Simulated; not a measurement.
The system is SnS.

```
Sn S
1.0
     0.00000    2.90000    2.90000
     2.90000    0.00000    2.90000
     2.90000    2.90000    0.00000
Sn S
1 1
Direct
  0.50000 0.50000 0.50000
  0.00000 0.00000 0.00000
```

Measurements of this composition are mostly on another form, of space group No. 62.

| Item | Value |
| --- | --- |
| Program | unnamed code |
| Task | relaxation of cell and atoms |
| Functional | RPBE |
| Dispersion | D3(BJ) |
| Potentials or basis | built-in PAW |
| Cutoff | 420 eV (not typed: the program's choice for these potentials) |
| k mesh | 8 × 8 × 8 |
| Occupations | fermi-dirac, width 0.05 eV |
| Spin | no spin polarisation |

At the start: volume 24.39 Å³/atom.

Task: How do energy, volume and symmetry change on relaxing?

Result: It ends after 5 steps and the volume is 20.28 Å³/atom (-16.9 %); space group Fm-3m (No. 225, to 0.05 Å).

The path:
| step | energy change (eV) | largest force (eV/Å) | volume (Å³) |
| --- | --- | --- | --- |
| 1 | 0.0000 | 0.0000 | 48.78 |
| 2 | -0.3060 | 0.0000 | 41.99 |
| 3 | -0.3175 | 0.0000 | 40.05 |
| 4 | -0.3189 | 0.0000 | 40.55 |
| 5 | -0.3172 | 0.0000 | 40.55 |

Final structure:
```xyz
2
Lattice="0.0000 2.7269 2.7269 2.7269 0.0000 2.7269 2.7269 2.7269 0.0000" Properties=species:S:1:pos:R:3 pbc="T T T"
Sn    2.7269    2.7269    2.7269
S     0.0000    0.0000    0.0000
```

Caveat: the volume moved by over 15 %; the plane-wave basis is chosen anew once the cell has moved, so the energies of steps on either side of that aren't comparable; the volume moved by -17 % from the deposited cell, more than functionals usually miss; the PAW data sets come from PBE, with cores solved anew for the run's functional, which leaves a small shift of forces and pressure.

Run time: the RPBE+D3(BJ) cell relaxation behind this (2 atoms in its input) needed 2.1 s (wall time) on 2 threads of Intel Xeon 6975P-C (Granite Rapids), with a peak memory of 0.36 GiB. The command was `dft run input.yaml --threads 2 --pin off --max-ram 5632MiB --backend cpu --events-out ev --progress --plain --runs-dir out`. The host was shared, and the program was a development build.
